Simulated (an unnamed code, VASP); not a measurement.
Two plane-wave programs on HgS

```
Hg S
1.0
     0.00000    2.92585    2.92585
     2.92585    0.00000    2.92585
     2.92585    2.92585    0.00000
Hg S
1 1
Cartesian
  0.0000 0.0000 0.0000
  4.3888 4.3888 4.3888
```

Measurements of this composition are mostly on another form, of space group No. 152.

Alike in both runs: functional PBEsol; k mesh 8 × 8 × 8; occupations fermi-dirac, width 0.05 eV; no spin polarisation.

```csv
,VASP,unnamed code
version,VASP 6.6.1,unnamed code
potentials or method,"VASP PAW PBE potentials, release 64 (Hg, S)",unnamed-code PAW
plane-wave cutoff (eV),520,420
valence electrons in the cell,18,26
task,single point,band structure
```

The unnamed code gave:

| Property | Result |
| --- | --- |
| gap on the k mesh at the Fermi level (eV) | none |
| pressure (GPa) | 0.8 |

Question: What did VASP give for the same quantities?

Answer: gap on the k mesh at the Fermi level (eV): none; pressure (GPa): 1.2.

A gap of «none» marks a metal or a gap that the smearing closes. With one functional, cell and mesh, what is left measures potentials, basis and numerics. The two sets of potentials don't hold the same shells in valence.

Caveats: the PAW data sets were made with another functional, which shifts forces and pressure a little (VASP); spin-orbit coupling is left out, which moves the levels of the heavy elements (unnamed code); the PAW data sets come from PBE, with cores solved anew for the run's functional, which leaves a small shift of forces and pressure (unnamed code). Spin-orbit coupling is left out, which matters for the levels of Hg.

Cost of the runs:

- unnamed code: 6.3 s of wall time on 2 threads of an Intel Xeon at 2.5 GHz (Skylake/Cascade Lake), started by `dft run input.yaml --threads 2 --pin off --max-ram 5632MiB --backend cpu --events-out ev --progress --plain --runs-dir out`.

Each time is that of a single run on a host shared with other jobs, which can slow it. A run may also have computed things that aren't shown. The unnamed code was a development build.
